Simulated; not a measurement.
Input of a run:

File input.yaml:

```yaml
crystal:
  lattice:
    - [2.865, 0.0, 0.0]
    - [0.0, 4.645, 0.0]
    - [0.0, 0.0, 4.045]
  atoms:
    - { symbol: Ru, position: [0.5, 0.5, 0.1508] }
    - { symbol: Ru, position: [0.0, 0.0, 0.8492] }
    - { symbol: B, position: [0.5, 0.691, 0.639] }
    - { symbol: B, position: [0.5, 0.309, 0.639] }
    - { symbol: B, position: [0.0, 0.191, 0.361] }
    - { symbol: B, position: [0.0, 0.809, 0.361] }
hamiltonian:
  xc: pbesol
  pseudopotentials: { kind: paw }
kpoints:
  mp_grid: { grid: [9, 6, 7] }
scf:
  occupations: { method: fermi_dirac, width: 0.05 }
output:
  forces: true
  stress: true
  eigenvalues: true
```

Potentials or basis: built-in PAW.

Command:

```sh
$ dft run input.yaml --threads 2 --pin off --max-ram 5632MiB --backend cpu --events-out ev --progress --plain --runs-dir out
```

(1) Estimate the pressure.

(2) Predict the largest force.

(3) Estimate the band gap on the k mesh.

Answers

(1) -4.7 GPa.

(2) 0.487 eV/Å.

(3) none (metal or under the smearing width).

Caveat: the PAW data sets come from PBE, with cores solved anew for the run's functional, which leaves a small shift of forces and pressure.
